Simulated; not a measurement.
## Trial inputs on Ba2N

The reference input for the program (plane-wave DFT with PAW):

```yaml
crystal:
  lattice:
    - [1.9953990947, 1.1520442045, 7.35967]
    - [-1.9953990947, 1.1520442045, 7.35967]
    - [0.0, -2.3040884089, 7.35967]
  atoms:
    - { symbol: Ba, position: [0.2669, 0.2669, 0.2669] }
    - { symbol: Ba, position: [0.7331, 0.7331, 0.7331] }
    - { symbol: "N", position: [0.0, 0.0, 0.0] }
basis:
  ecutwfc: 420
kpoints:
  mp_grid: { grid: [6, 6, 6] }
hamiltonian:
  xc: pbe
scf:
  occupations: { method: gaussian, width: 0.1 }
output:
  forces: true
  stress: true
  eigenvalues: true
```

Command:

```bash
dft run input.yaml --threads 1 --pin off --max-ram 1331MiB --backend cpu --events-out ev --progress --plain --runs-dir out
```

The run converges in 8 SCF iterations on 32 irreducible k-points: pressure 1.30 GPa, largest force 0.183 eV/Å, no gap.

These settings were drawn at random to show what each does; none of the numbers is a converged property of the crystal. Each trial's input is given as a difference from the reference's; energies are extrapolated to zero smearing where there is one, and pressure is positive in compression.

Trial 1:

```diff
 basis:
-  ecutwfc: 420
+  ecutwfc: 270
 hamiltonian:
-  xc: pbe
+  xc: lda
```

The run converges in 7 SCF iterations on 32 irreducible k-points: pressure -1.63 GPa, largest force 0.163 eV/Å, no gap. It warns that the cutoff lies under the recommended one, 420 eV for these potentials.

Wall-clock times with 3 atoms in the input: LDA single point, 3.3 s; PBE single point, 6.7 s. They ran on one thread (processor not recorded). The times give a sense of scale, and aren't a controlled comparison. The program was a development build.
